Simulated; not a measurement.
InP:

```
CELL_PARAMETERS angstrom
4.16811 0.00000 0.00000
-2.08406 3.60969 0.00000
0.00000 0.00000 6.83999
ATOMIC_POSITIONS crystal
In 0.33333 0.66667 0.00020
In 0.66667 0.33333 0.50020
P 0.33333 0.66667 0.37480
P 0.66667 0.33333 0.87480
```

Measurements of this composition are mostly on another form, of space group No. 216.

A run of the program on this cell left the log below. Logs are shortened: lines on timing, memory, paths and dates and some standing lists are left out, and cuts for length are marked.

```text
Warning: RAYON_NUM_THREADS=2 ignored (pool sized by the plan → 2); use --threads N
In: projections on atomic orbitals take those of the free atom 1s2 2s2 2p6 3s2 3p6 3d10 4s2 4p6 4d10 5s2 5p1, of charge +0.00 (hamiltonian.pseudopotentials.projection_atoms)
P: projections on atomic orbitals take those of the free atom 1s2 2s2 2p6 3s2 3p3, of charge +0.00 (hamiltonian.pseudopotentials.projection_atoms)
LAPW: plane waves up to 7.946 Å⁻¹, error target 1.0e-3 eV per atom; small_component_spin mean_spin; P in spheres of 1.112 Å, 13 of its electrons in bands, Dirac shells []; In in spheres of 1.443 Å, 21 of its electrons in bands, Dirac shells [] (how accurate: hamiltonian.pseudopotentials.lapw.basis_error, Limitations)
Engine: dft, aarch64-unknown-linux-gnu
Pseudopotentials: kind: all_electron
Pseudopotential: In, LAPW, valence charge 21, lapw/all_electron/scalar/gaussian/In, Koelling and Harmon's equation, gaussian nucleus
Pseudopotential: P, LAPW, valence charge 13, lapw/all_electron/scalar/gaussian/P, Koelling and Harmon's equation, gaussian nucleus
Functional definition: PBEsol
  exchange = pbesol_x
  correlation = pbesol_c
Crystal: 4 atoms, lattice volume = 102.912 Å³
Basis set: ecut = 240.54865615240735 eV, 881 PW (Γ), exchange–correlation at level 2
Bands: 41, of which v1, the nominal top of the filled ones, is band 34 counted from 1 (33 counted from 0)
Symmetry: 12 space group operations
Space group: P63mc (ITA 186), of the structure as read, at distance tolerance 4.7e-5 Å
k-points: 24 of 196 (time reversal used)
Non-local potential: In, projectors of the file, none
Non-local potential: P, projectors of the file, none
[... 27 lines left out ...]
  E_xc         = -9789.909281
  E_electrostatic = -683187.557762  (all electrons and nuclei)
  E_smearing   = -0.000040  (= −TS)
  E_closure    = 0.000000  (closes the sum)
  E_atoms      = -338516.398847  (free atoms, spherical and without spin; not in F)
  Σ components = -338534.624244   (vs F -338534.624244, Δ=0.00e0)
  Basis errors (estimates in eV, not in F): energy 4.4e-4 per atom: plane waves 4.1e-4 (2.4e-4 summed), levels above the bands 6.0e-44, relativity 4.0e-9, radial functions 3.9e-5, core shells 5.4e-8; eigenvalues (radial functions only) 1.1e-6; not estimated: angular momenta, meshes, grids; target (lapw.basis_error) 1.0e-3; muffin-tin radii P 1.112 Å, In 1.443 Å
--- Forces (eV/Å), atoms counted from 1 ---
  atom   1  In     0.00000000     0.00000000    -0.00278335
  atom   2  In    -0.00000000    -0.00000000    -0.00278335
  atom   3  P      0.00000000     0.00000000     0.00278026
  atom   4  P     -0.00000000    -0.00000000     0.00278026
  max |Σ_I F_I| component: 6.17e-6 eV/Å
--- Stress (GPa, compression-positive) ---
       -0.885056      -0.000000       0.000000
       -0.000000      -0.885056       0.000000
        0.000000       0.000000      -0.903824
  P = ⅓ Tr σ = -0.8913 GPa (-8.913 kbar)
--- Band table (eV; the first three rows and the last of 24) ---
  k-point 0: bands = ["-158.5913", "-158.5913", "-109.3323", "-109.3323", "-109.3292", "-109.3292", "-109.3292", "-109.3292", "-106.1053", "-106.1053", "-64.6328", "-64.6326", "-64.6323", "-64.6323", "-64.6322", "-64.6322", "-5.5535", "-5.4404", "-5.4339", "-5.4339", "-5.4127", "-5.4127", "-5.3117", "-5.3117", "-5.2794", "-5.2794", "-2.7267", "-1.0431", "2.9911", "7.7045", "7.7045", "8.6152", "8.7216", "8.7216", "9.2800", "9.8187", "12.5981", "12.5981", "12.8893", "14.0969", "14.0969"]
  k-point 1: bands = ["-158.5913", "-158.5913", "-109.3323", "-109.3323", "-109.3292", "-109.3292", "-109.3292", "-109.3292", "-106.1053", "-106.1053", "-64.6327", "-64.6326", "-64.6322", "-64.6322", "-64.6322", "-64.6322", "-5.5374", "-5.4574", "-5.4316", "-5.4316", "-5.4165", "-5.4165", "-5.3063", "-5.3063", "-5.2835", "-5.2835", "-2.5540", "-1.4155", "3.6726", "7.0582", "7.8303", "7.8303", "8.5429", "8.5429", "9.9793", "10.3929", "12.7519", "12.7553", "12.7553", "13.7723", "13.7723"]
  k-point 2: bands = ["-158.5913", "-158.5913", "-109.3323", "-109.3323", "-109.3292", "-109.3292", "-109.3292", "-109.3292", "-106.1053", "-106.1053", "-64.6327", "-64.6327", "-64.6322", "-64.6322", "-64.6322", "-64.6322", "-5.4978", "-5.4978", "-5.4248", "-5.4248", "-5.4248", "-5.4248", "-5.2942", "-5.2942", "-5.2942", "-5.2942", "-2.0686", "-2.0686", "5.2157", "5.2157", "8.1612", "8.1612", "8.1612", "8.1612", "10.3930", "10.3930", "13.1922", "13.1922", "13.1922", "13.1922", "13.7811"]
  k-point 23: bands = ["-158.5913", "-158.5913", "-109.3323", "-109.3323", "-109.3292", "-109.3292", "-109.3292", "-109.3292", "-106.1052", "-106.1052", "-64.6327", "-64.6327", "-64.6324", "-64.6324", "-64.6323", "-64.6323", "-5.5739", "-5.5739", "-5.3838", "-5.3838", "-5.3768", "-5.3768", "-5.3053", "-5.3053", "-5.2915", "-5.2915", "-0.6097", "-0.6097", "3.1294", "3.1294", "5.6672", "5.6672", "7.2297", "7.2297", "11.1682", "11.1682", "13.3070", "13.3070", "14.0251", "14.0251", "15.3728"]
--- Löwdin populations: 4 sites ---
  site symbol       q [e]
     0     In     48.7365
     1     In     48.7365
     2      P     15.2255
     3      P     15.2255
  spilling = 0.000595 (of n_electrons = 128.000000)
```

Problem. Write the input and the command behind it.

Solution. Single point with PBEsol, no spin polarisation. The files as run (others can give the same):

input.yaml
```yaml
crystal:
  lattice:
    - [4.1681106533, 0.0, 0.0]
    - [-2.0840553266, 3.6096897115, 0.0]
    - [0.0, 0.0, 6.83999007]
  atoms:
    - { symbol: In, position: [0.3333333333, 0.6666666667, 0.00019625] }
    - { symbol: In, position: [0.6666666667, 0.3333333333, 0.50019625] }
    - { symbol: P, position: [0.3333333333, 0.6666666667, 0.37480475] }
    - { symbol: P, position: [0.6666666667, 0.3333333333, 0.87480475] }
kpoints:
  mp_grid: { grid: [7, 7, 4] }
scf:
  occupations: { method: fermi_dirac, width: 0.05 }
hamiltonian:
  xc: pbesol
  pseudopotentials: { kind: all_electron, lapw: { basis_error: 0.001 } }
output:
  forces: true
  stress: true
  eigenvalues: true
  populations: true
```

Potentials or basis: all-electron LAPW, scalar-relativistic.
The run is started by
```console
$ dft run input.yaml --threads 2 --pin off --max-ram 8192MiB --backend cpu --events-out ev --progress --plain --runs-dir out
```

Caveat: spin-orbit coupling is left out, which moves the levels of the heavy elements.

Run time: the PBEsol single point behind this (4 atoms in its input) took 19 s on 2 threads of Arm Neoverse V2, with a peak memory of 0.38 GiB. The host was shared, and the program was a development build.
